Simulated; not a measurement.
**ZnCdSe₂ (P-4m2): zone-centre phonons and dielectric response**

Perturbation theory with PBEsol on the PBEsol cell, ground state and force constants on a 6×6×4 mesh. Calculated for a static, non-magnetic cell.

It is tetragonal, P-4m2 (No. 115); conventional cell a = 4.124 Å, c = 5.905 Å, 25.10 Å³ an atom. Around Zn lie 4 Se at 2.46 Å; around Cd lie 4 Se at 2.62 Å; around Se lie 2 Zn at 2.46 Å and 2 Cd at 2.62 Å.

Space group P-4m2 (No. 115). a = 4.124 Å, b = 4.124 Å, c = 5.905 Å, α = 90.00°, β = 90.00°, γ = 90.00°
```
atom  site  symmetry       x       y       z
  Zn    1c      -4m2  0.5000  0.5000  0.5000
  Cd    1a      -4m2  0.0000  0.0000  0.0000
  Se    2g      2mm.  0.0000  0.5000  0.7267
```

Optical modes without the longitudinal term:
```
ω (cm⁻¹)  degeneracy  IR intensity, summed over the level ((D/Å)²/amu)
      52           2                                              0.02
     163           1                                              0.99
     178           2                                              6.65
     183           1                                              0.00
     195           1                                              4.02
     202           2                                              3.95
```

The zone-centre optical frequencies run from 52 to 202 cm⁻¹, none imaginary (the rest of the zone wasn't tested). With the long-range field the highest mode reaches 225 cm⁻¹. By the program's warning the force constants, and with them frequencies and ε⁰, aren't converged on this mesh. Of the real levels 5 are infrared active, the strongest at 178 cm⁻¹.

The clamped-ion dielectric constant comes out as 7.85 along x and y, 7.80 along z. With the ions relaxed, ε⁰ is 11.2 along x and y, 10.8 along z. Born charges, averaged over directions: Zn +2.08, Cd +2.20, Se -2.14 e.

For comparison, on the r2SCAN cell the mean ε∞ is 6.53 with r2SCAN (ground state on 6×6×4; least gap 1.30 eV), 7.61 with PBE (ground state on 6×6×4; least gap 0.79 eV).

The runs are scalar-relativistic, without spin-orbit coupling.

Run times: 8 timed runs behind this took 6.1 s to 1.8 min of wall time each (median 20 s), on 2 threads of Intel Xeon 6975P-C (Granite Rapids). For example: PBE band structure (4 atoms), 6.1 s; r2SCAN single point (4 atoms), 7.4 s; PBE relaxation (4 atoms), 13 s; PBEsol relaxation (4 atoms), 15 s; r2SCAN relaxation (4 atoms), 26 s; PBEsol phonon run, 1.8 min. Launch command: `dft run input.yaml --threads 2 --pin off --max-ram 2211MiB --backend cpu --events-out ev --progress --plain --runs-dir out`. The times give a sense of scale, and aren't a controlled comparison. The hosts were shared, so the times are rough. The program was a development build.
